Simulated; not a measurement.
The system is TiAs.

```
As Ti
1.0
     3.68019    0.00000    0.00000
    -1.84009    3.18714    0.00000
     0.00000    0.00000    6.02367
As Ti
2 2
Direct
  0.33333 0.66667 0.25000
  0.66667 0.33333 0.75000
  0.00000 0.00000 0.00000
  0.00000 0.00000 0.50000
```

The cell is a database's computed one.

| Property | Result |
| --- | --- |
| Program | unnamed code |
| Task | relaxation of cell and atoms |
| Functional | LDA |
| Potentials or basis | built-in PAW |
| Cutoff | 420 eV (not typed: the program's choice for these potentials) |
| k mesh | 8 × 8 × 5 |
| Occupations | fermi-dirac, width 0.05 eV |
| Spin | no spin polarisation |

At the start: volume 17.66 Å³/atom.

Problem. Where does the relaxation end?

Solution. It ends after 5 steps and the volume is 16.63 Å³/atom (-5.8 %); space group P6_3/mmc (No. 194, to 0.05 Å).

Step by step:
```tsv
step	energy change (eV)	largest force (eV/Å)	volume (Å³)
1	0.0000	0.0000	70.65
2	-0.0835	0.0000	65.30
3	-0.0981	0.0000	66.66
4	-0.0983	0.0000	66.53
5	-0.0975	0.0000	66.53
```

Final structure:
```xyz
4
Lattice="3.5619 0.0000 0.0000 -1.7810 3.0847 0.0000 0.0000 0.0000 6.0554" Properties=species:S:1:pos:R:3 pbc="T T T"
As    0.0000    2.0565    1.5139
As    1.7810    1.0282    4.5416
Ti    0.0000    0.0000    0.0000
Ti    0.0000    0.0000    3.0277
```

Caveat: the plane-wave basis is chosen anew once the cell has moved, so the energies of steps on either side of that aren't comparable; the PAW data sets come from PBE, with cores solved anew for the run's functional, which leaves a small shift of forces and pressure.

Cost: a run of the LDA cell relaxation behind this (4 atoms in its input) took 12 s on one thread of Intel Xeon at 2.3 GHz, with a peak memory of 0.4 GiB. The command was `dft run input.yaml --threads 1 --pin off --max-ram 3584MiB --backend cpu --events-out ev --progress --plain --runs-dir out`. The host was shared, so the time is rough. The program was a development build.
